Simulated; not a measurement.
SiC: Si interstitial

Level of theory: DFT PBE, scalar-relativistic, plane waves, PAW. Run with 420 eV cutoff, 2×2×2 k-mesh, shifted by half a step, Gaussian smearing of 0.01 eV, collinear spin in charge +1, +3 alone.

Host crystal, relaxed:

```yaml
crystal:
  lattice:
    - [3.09194, 0.00000, 0.00000]
    - [-1.54597, 2.67770, 0.00000]
    - [0.00000, 0.00000, 5.07429]
  atoms:
    - { symbol: Si, position: [0.33333, 0.66667, 0.49958] }
    - { symbol: Si, position: [0.66667, 0.33333, 0.99958] }
    - { symbol: C, position: [0.33333, 0.66667, 0.87542] }
    - { symbol: C, position: [0.66667, 0.33333, 0.37542] }
```

Supercell of 36 atoms, rows in host cell vectors: 2 1 -1; -1 -2 -1; -1 1 -1. Atoms relax at the host's cell from a start displaced at random by 0.06 Å near the defect, so other minima may exist. The cell is small, so energies carry finite-size errors of tenths of an eV. The host's Kohn–Sham gap is 2.31 eV. Atoms are taken from and returned to the elements' standard states. Charged cells are corrected for image charges with the computed static dielectric tensor (mean 10.6) and aligned with the host's potential at far atoms (alignment terms reach 1.06 eV; the program doubts the alignment in some charges, where it is up to 1.06 eV). No band-filling term is added, and the Fermi level counts from the host's valence band top.

Defect: Si interstitial set at (0.000, 0.000, 0.167) of the host cell. In charges +2, +1, 0 some atom moved by up to 0.7 Å, so the relaxed defect can differ in kind from the start. Before relaxation its nearest neighbours are 3 Si at 1.98 Å, 3 C at 2.08 Å, 3 C at 2.32 Å.

| charge | E_f at the valence band top (eV) | over the neutral state (eV) | moment (μB) | largest move (Å) | atoms near the site |
| --- | --- | --- | --- | --- | --- |
| +3 | 5.94 | -4.18 | 0.50 | 0.47 | 3 C at 1.85 Å, 3 Si at 2.32 Å, 3 Si at 2.35 Å |
| +2 | 6.10 | -4.01 | 0.00 | 0.51 | 3 C at 1.86 Å, 3 Si at 2.29 Å, 3 Si at 2.34 Å |
| +1 | 7.94 | -2.17 | 1.00 | 0.58 | 3 C at 1.87 Å, 3 Si at 2.30 Å, 3 Si at 2.32 Å |
| 0 | 10.11 | 0.00 | 0.00 | 0.67 | 3 C at 1.90 Å, 3 Si at 2.24 Å, 3 Si at 2.35 Å |

Among the charges computed the stable one is +3 at the valence band top, changing to +2 at 0.16 eV, changing to +1 at 1.84 eV, changing to 0 at 2.17 eV. In charge +3 the cell has partly filled bands: a level of the defect may be part filled, the carrier may sit in the host's bands, or levels may cross between the k points, so transitions that involve it are doubtful. Without the alignment that the program doubts, the level (+2/+1) would lie at 2.68 eV, outside the gap, so these runs don't decide whether the defect changes charge there. Other sites of the defect weren't tried. Fractional moments come from partly filled bands of the small cell.

Run times: 7 of the runs behind this (inputs of 2 to 37 atoms) took 1.4 to 80 s of wall time each (median 40 s), on 1 to 4 threads of Arm Neoverse V1 or Intel Xeon Platinum 8259CL (Skylake/Cascade Lake), where recorded. For example: PBE single point (36 atoms), 4.4 s on 4 threads; PBE relaxation (4 runs, 37 atoms), 40 to 80 s each on 4 threads. Launch command of the longest: `dft run input.yaml --threads 4 --pin off --max-ram 10240MiB --backend cpu --events-out ev --progress --plain --runs-dir out`. This isn't a like-for-like benchmark. Some machines were shared, so the times are rough. The program was a development build.
